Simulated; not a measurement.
MnSe:

```xyz
2
Lattice="0.0000 2.9100 2.9100 2.9100 0.0000 2.9100 2.9100 2.9100 0.0000" Properties=species:S:1:pos:R:3 pbc="T T T"
Se    4.3650    4.3650    4.3650
Mn    0.0000    0.0000    0.0000
```

* Program: an electronic-structure code
* Task: single point
* Functional: PBE
* Potentials or basis: built-in PAW
* Cutoff: 420 eV (not typed: the program's choice for these potentials)
* k mesh: 8 × 8 × 8
* Occupations: fermi-dirac, width 0.05 eV
* Spin: collinear spin, ferromagnetic start
* Starting moments: [0.0, 4.0] μB

On this cell: pressure 2.6 GPa; largest force zero by symmetry; net moment 4.89 μB per cell; site moments Se +0.09; Mn +4.20 μB; band gap on the k mesh none (metal or under the smearing width).

The same run follows on a disturbed copy (atoms moved at random, drawn with an rms of 0.05 Å):

```
CELL_PARAMETERS angstrom
0.00000 2.91000 2.91000
2.91000 0.00000 2.91000
2.91000 2.91000 0.00000
ATOMIC_POSITIONS crystal
Se 0.74046 0.76411 0.75328
Mn 0.98277 0.00222 0.01638
```

Problem. What changes?

Solution. The energy (extrapolated to zero smearing) moves by +4.8 meV/atom; pressure 2.7 GPa; largest force 0.327 eV/Å; net moment 4.89 μB per cell; site moments Se +0.08; Mn +4.17 μB; band gap on the k mesh none (metal or under the smearing width).

Forces in eV/Å, atoms in the order of the input:
```
Se   0.037  0.091 -0.312
Mn  -0.037 -0.091  0.312
```

Stress tensor (GPa, compression positive):
```
 2.71  1.36 -0.39
 1.36  2.70 -0.13
-0.39 -0.13  2.60
```

Caveats: a cell with one magnetic atom can't hold antiferromagnetic order, which such compounds often take; semilocal functionals often make such compounds metallic where correlation or magnetic order opens a gap, which also shifts bond lengths.

Timing: of two timed runs behind this (PBE single point; inputs of 2 atoms), the shorter took 8 s of wall time and the longer 72 s, on one thread of Intel Xeon at 2.3 GHz. Launch command: `dft run input.yaml --threads 1 --pin off --max-ram 3584MiB --backend cpu --events-out ev --progress --plain --runs-dir out`. The hosts were shared with other jobs. The program was a development build.
